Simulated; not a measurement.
## Does relaxation matter for the field gradients of CuS?

Start: an entry of the Crystallography Open Database (COD), atoms as given.

```cif
data_CuS
_symmetry_space_group_name_H-M 'Cmcm'
_symmetry_Int_Tables_number 63
_cell_length_a 3.7630
_cell_length_b 6.5680
_cell_length_c 16.2250
_cell_angle_alpha 90.000
_cell_angle_beta 90.000
_cell_angle_gamma 90.000
loop_
_atom_site_label
_atom_site_type_symbol
_atom_site_symmetry_multiplicity
_atom_site_Wyckoff_symbol
_atom_site_fract_x
_atom_site_fract_y
_atom_site_fract_z
Cu1 Cu 4 c 0.5000 0.8623 0.2500
Cu3 Cu 8 f 0.5000 0.8372 0.6070
S7 S 4 c 0.5000 0.8068 0.7500
S9 S 8 f 0.5000 0.5008 0.5627
```

One atom of each set is listed; the run and its k-mesh use a cell of 12 atoms with edges of 3.78, 3.78, 16.23 Å.

All values are calculated (DFT, PBE, plane waves and PAW, scalar-relativistic, collinear spin, 420 eV cutoff, Γ-centred 14×14×3 k-points, Fermi–Dirac smearing 0.05 eV), not measured. Start moments as typed (μB): 1 on each Cu, none on the rest.

The largest force at the start is 1.0 eV/Å. Relaxing the ions at fixed cell moves them by 0.206 Å at most (atom 2, Cu) and 0.126 Å rms. End positions:

Cu1 (0.5000, 0.8936, 0.2500)
Cu3 (0.5000, 0.8430, 0.6082)
S7 (0.5000, 0.7755, 0.7500)
S9 (0.5000, 0.5081, 0.5650)

```tsv
site	moved (Å)	first shell before	first shell after	V_zz before (10²¹ V/m²)	η before
Cu1	0.206	3 S at 2.17–2.18 Å	3 S at 2.17–2.19 Å	4.54	0.04
Cu3	0.043	4 S at 2.28–2.33 Å	4 S at 2.28–2.34 Å	-0.66	0.82
S7	0.205	5 Cu at 2.17–2.33 Å	5 Cu at 2.17–2.34 Å	1.09	0.20
S9	0.061	1 S at 2.03 Å, 3 Cu at 2.28–2.32 Å	1 S at 2.11 Å, 3 Cu at 2.28–2.31 Å	18.48	0.02
```

**Question.** What are V_zz and η after the relaxation?

**Answer.** 

```tsv
site	V_zz after	η after	change of V_zz
Cu1	4.24	0.21	-0.30
Cu3	0.77	0.43	–
S7	-0.94	0.64	–
S9	19.30	0.05	+0.82
```

The largest change of V_zz along a kept axis is on S9, from 18.48 to 19.30. In per cent, |V_zz| changes by -7 on Cu, +4 on S (all sites that start above 2). Where |V_zz| stays above 0.1 and the axes keep their order, η moves most on Cu1, from 0.04 to 0.21. On S7, Cu3 the largest principal value lies along another axis in the second run, so the two V_zz can't be compared directly.

The run finds no gap above 0.1 eV (a metal, or nearly one), so the gradients can move by 10 % or more with the k-mesh. The start moments die out, and the run ends without spin.
Before: At this cell the principal stresses reach 6 GPa in size with PBE, which can matter for small gradients.

Of two timed runs behind this (inputs of 12 atoms), the shorter needed 92 s of wall time and the longer 5.5 min, on 4 threads of Intel Xeon Platinum 8375C (Ice Lake). Launch command: `dft run input.yaml --threads 4 --pin off --max-ram 10240MiB --backend cpu --events-out ev --progress --plain --runs-dir out`. The hosts were shared with other jobs. The program was a development build.
